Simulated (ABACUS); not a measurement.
PtS under changes of volume

One of the cells (18.672 Å³/atom); the others are scaled copies at fixed shape and fractional positions:

```
CELL_PARAMETERS angstrom
3.49446 0.00000 0.00000
0.00000 3.49446 0.00000
0.00000 0.00000 6.11629
ATOMIC_POSITIONS crystal
Pt 0.00000 0.50000 0.00000
Pt 0.50000 0.00000 0.50000
S 0.00000 0.00000 0.25000
S 0.00000 0.00000 0.75000
```

The cell comes from a database or a generator and needn't be the stable form of this composition.

```yaml
Program: ABACUS 3.10.1
Functional: PBEsol
Potentials_or_basis: PseudoDojo NC SR 0.4.1 PBEsol standard
Cutoff: 1143 eV
Density_cutoff: 4572 eV
Basis: plane waves
k_mesh: 8 × 8 × 5
Occupations: fermi-dirac, width 0.05 eV
Spin: no spin polarisation
```

```tsv
volume (Å³/atom)	energy over the lowest point (meV/atom)	pressure (GPa)	gap on the mesh (eV)
17.552	16.09	7.3	0.72
17.925	3.75	3.4	0.61
18.298	0.00	-0.1	0.51
18.672	3.85	-3.2	0.42
19.045	14.42	-5.9	0.33
19.419	?	?	?
19.792	52.66	-10.3	0.17
```

Task: What does the run at 19.419 Å³/atom give?

Result: Energy over the lowest point 30.92 meV/atom; pressure -8.3 GPa; gap on the mesh 0.25 eV.

Worked out: A Birch-Murnaghan fit of order 3 (a polynomial in V^(-2/3)) to the other rows has its minimum at 18.29 Å³/atom with B0 = V·E''(V) = 160 GPa and B' = 5.1 at fixed shape and positions, which overstates the stiffness. It gives 30.95 meV/atom at 19.419 Å³/atom, against the run's 30.92, and -dE/dV = -8.3 GPa, against -8.3. A parabola through the other rows of the gap, of slope -4.14 eV per unit of ln V (its deformation potential) there, gives 0.25 eV, against the run's 0.25.

Energies are extrapolated to zero smearing.

Caveats: spin-orbit coupling is left out, which moves the levels of the heavy elements; an odd mesh through Γ misses points on the zone boundary, where band edges often lie.

Timing: 7 timed runs behind this (PBEsol equation of state; inputs of 4 atoms) took 31 to 37 s of wall time each (median 35 s), on 4 MPI ranks of Intel Xeon 6975P-C (Granite Rapids). Launch command: `OMP_NUM_THREADS=1 mpirun -np 4 abacus > log`. The hosts were shared with other jobs.
